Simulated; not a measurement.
## Ta: pressure against volume per atom

Periodic Kohn-Sham DFT of a crystal at fixed atoms; pressure and stress are positive in compression; the energy is the free energy less that of spherical unpolarised free atoms; site moments are those in the method's own spheres, positive along +z. The results are calculated, by an electronic-structure code.

Cell of the first row (space group Fm-3m, No. 225):
```
CELL_PARAMETERS angstrom
0.00000 2.06690 2.06690
2.06690 0.00000 2.06690
2.06690 2.06690 0.00000
ATOMIC_POSITIONS crystal
Ta 0.00000 0.00000 0.00000
```

Settings of every row: method frozen-core PAW; functional PBE; relativity scalar; k mesh 15x15x15; filling fermi-dirac; smearing width 0.08 eV; wave cutoff 420 eV; paw set soft_2.

Atom start moment: 0 on all atoms.

Limits: no spin-orbit coupling on heavy atoms.

```
row  volume per atom (Å³)  pressure (GPa)
  1                17.661           13.83
  2                18.036               ?
  3                18.412           4.567
  4                  18.6           2.514
  5                18.788           0.556
  6                18.976          -1.313
  7                19.539          -6.423
```

Question: what pressure should row 2 give?

Worked fit of pressure. Take u = (V_r/V)^(2/3) − 1 with V_r = 18.694 Å³ an atom, which is twice the finite (Eulerian) strain; such expansions in the strain, on which the Birch-Murnaghan equation of state is built, carry the rest volume and the bulk modulus. The shown rows have u = 0.03862, 0.01018, 0.00337, -0.00334, -0.00993, -0.02904. Least squares give pressure = 1.5235 + 292.113 × u + 658.08 × u² + 756 × u³ GPa; a parabola predicts inner rows, each left out in turn, worse (root mean square 0.0073 against 0.0018 GPa). The rows lie off it by 0.000, 0.001, -0.001, 0.001, 0.000, 0.000. The pressure vanishes at u = -0.0053, or V = 18.84 Å³ an atom, and there the bulk modulus at fixed shape and fractions is B = −V dP/dV = (2/3)(1 + u) dP/du = 189 GPa. The withheld row has u = 0.02418, so the fit gives 1.5235 + 292.113 × (0.02418) + 658.08 × (0.02418)² + 756 × (0.02418)³ = 8.982 GPa.

The calculation gave 8.978 GPa. The fit lies 0.004 GPa (0.02 % of the column's range) above it; its largest miss of a shown row is 0.001 GPa.

Cost: 7 timed runs behind this took 1.7 to 5.6 s of wall time each (median 1.9 s), on one thread of Intel Xeon 6975P-C (Granite Rapids). Launch command: `dft run input.yaml --threads 1 --pin off --max-ram 3072MiB --backend cpu --events-out ev --progress --plain --runs-dir out`. The hosts were shared with other jobs. The program was a development build.
